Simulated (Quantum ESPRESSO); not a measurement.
# CaCl2 (Hydrophilite): equation of state with PBEsol

CaCl2 (Hydrophilite):

```xyz
6
Lattice="6.2400 0.0000 0.0000 0.0000 6.4300 0.0000 0.0000 0.0000 4.2000" Properties=species:S:1:pos:R:3 pbc="T T T"
Ca    3.1200    3.2150    2.1000
Ca    0.0000    0.0000    0.0000
Cl    1.4040    5.3047    2.1000
Cl    4.8360    1.1252    2.1000
Cl    4.5240    4.3403    0.0000
Cl    1.7160    2.0897    0.0000
```

| Quantity | Value |
| --- | --- |
| Program | Quantum ESPRESSO 7.5 |
| Task | equation of state |
| Functional | PBEsol |
| Potentials or basis | GBRV 1.5 PBEsol |
| Cutoff | 612 eV |
| Density cutoff | 4898 eV |
| k mesh | 5 × 4 × 6 |
| Occupations | fermi-dirac, width 0.05 eV |
| Spin | no spin polarisation |

```yaml
Equilibrium_volume: 27.34 Å³/atom
Bulk_modulus_at_fixed_shape_and_positions: 37 GPa
Pressure_derivative_of_the_bulk_modulus: 4.5
```

Energy against volume, from the lowest point:
| volume (Å³/atom) | energy (meV/atom) |
| --- | --- |
| 26.401 | 3.85 |
| 26.963 | 0.48 |
| 27.525 | 0.00 |
| 28.086 | 2.09 |
| 28.648 | 6.48 |
| 29.210 | 12.93 |
| 29.771 | 21.22 |

All runs of the series together: 3.9 min on 2 threads of AMD EPYC 9R45 96-Core Processor (Zen 5), on a shared host.

Caveat: the cell was scaled at fixed shape and fractional positions, which overstates the stiffness of a crystal with free parameters, most of all of layers and chains.
